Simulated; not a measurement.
Crystal: YbNi2.

```
Yb Ni
1.0
     0.00000    3.54950    3.54950
     3.54950    0.00000    3.54950
     3.54950    3.54950    0.00000
Yb Ni
2 4
Cartesian
  5.3243 5.3243 5.3243
  3.5495 3.5495 3.5495
  2.6621 0.8874 2.6621
  2.6621 2.6621 0.8874
  0.8874 2.6621 2.6621
  0.8874 0.8874 0.8874
```

| Quantity | Value |
| --- | --- |
| Program | unnamed code |
| Task | relaxation of cell and atoms |
| Functional | PBEsol |
| Dispersion | D4 |
| Potentials or basis | built-in PAW |
| Cutoff | 420 eV (not typed: the program's choice for these potentials) |
| k mesh | 7 × 7 × 7 |
| Occupations | fermi-dirac, width 0.05 eV |
| Spin | collinear spin, ferromagnetic start |
| Starting moments | [1.0, 1.0, 1.0, 1.0, 1.0, 1.0] μB |

At the start: volume 14.91 Å³/atom.

Problem. Where does the relaxation end?

Solution. It ends after 4 steps and the volume is 14.03 Å³/atom (-5.9 %); space group Fd-3m (No. 227, to 0.05 Å); moment 0.00 μB per cell.

Step by step:
| step | energy change (eV) | largest force (eV/Å) | volume (Å³) |
| --- | --- | --- | --- |
| 1 | 0.0000 | 0.0000 | 89.44 |
| 2 | -0.1213 | 0.0000 | 84.40 |
| 3 | -0.1216 | 0.0000 | 84.19 |
| 4 | -0.1201 | 0.0000 | 84.19 |

Final structure:
```
Yb Ni
1.0
     0.00000    3.47861    3.47861
     3.47861    0.00000    3.47861
     3.47861    3.47861    0.00000
Yb Ni
2 4
Direct
  0.75000 0.75000 0.75000
  0.50000 0.50000 0.50000
  0.12500 0.62500 0.12500
  0.12500 0.12500 0.62500
  0.62500 0.12500 0.12500
  0.12500 0.12500 0.12500
```

Caveat: the plane-wave basis is chosen anew once the cell has moved, so the energies of steps on either side of that aren't comparable; without U or exact exchange the f levels are misplaced, which can close gaps and shift moments and volumes; pairwise dispersion overbinds metals, which lowers pressure and volume; the PAW data sets come from PBE, with cores solved anew for the run's functional, which leaves a small shift of forces and pressure; the starting moments weren't kept.

Time and hardware: the PBEsol+D4 cell relaxation behind this (6 atoms in its input) took 2.7 min of wall time on 2 threads of Intel Xeon at 2.5 GHz (Skylake/Cascade Lake), with a peak memory of 0.62 GiB. Command: `dft run input.yaml --threads 2 --pin off --max-ram 5632MiB --backend cpu --events-out ev --progress --plain --runs-dir out`. The host was shared, so the time is rough. The program was a development build.
